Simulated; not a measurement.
Two states of SiNi$_{2}$O$_{4}$

```
Ni Si O
1.0
     0.00000    4.08181    4.08181
     4.08181    0.00000    4.08181
     4.08181    4.08181    0.00000
Ni Si O
4 2 8
Direct
  0.50000 0.50000 0.50000
  0.00000 0.50000 0.50000
  0.50000 0.50000 0.00000
  0.50000 0.00000 0.50000
  0.12500 0.12500 0.12500
  0.87500 0.87500 0.87500
  0.24350 0.24350 0.24350
  0.23050 0.75650 0.75650
  0.24350 0.24350 0.76950
  0.75650 0.23050 0.75650
  0.76950 0.24350 0.24350
  0.75650 0.75650 0.75650
  0.24350 0.76950 0.24350
  0.75650 0.75650 0.23050
```

The numbers come from plane-wave PAW DFT: PBE, with U_eff = 2.41 eV on Ni d (atomic projectors), 420 eV, 5×5×5 Γ-centred k points, fermi-dirac occupations (width 0.1 eV). Nothing was relaxed.

State A: Ni1 up, Ni2 up, Ni3 up, Ni4 down (collinear spin). State B: Ni1 up, Ni2 up, Ni3 up, Ni4 up (collinear spin).

Task: Which state is lower, and how do they differ?

Result: State B is lower by 2.3 meV an atom at zero smearing.

```csv
state,free energy (meV/atom),largest moment in a small sphere (μB),net moment (μB/cell),gap on mesh (eV),pressure (GPa),largest force (eV/Å)
A,2.3,1.63,4.00,1.77,-1.5,0.02
B,0.0,1.62,8.00,1.79,-1.5,0.01
```

Origin: a database entry at a rescaled volume. Caveats: gaps of Fe, Co and Ni magnets come out low on these datasets; an odd or shifted mesh can miss the band edges, so this level's true gap may be smaller.

Of two timed runs behind this (inputs of 14 atoms), the shorter took 81 s of wall time and the longer 84 s, on 2 threads (processor not recorded). The program was a development build.
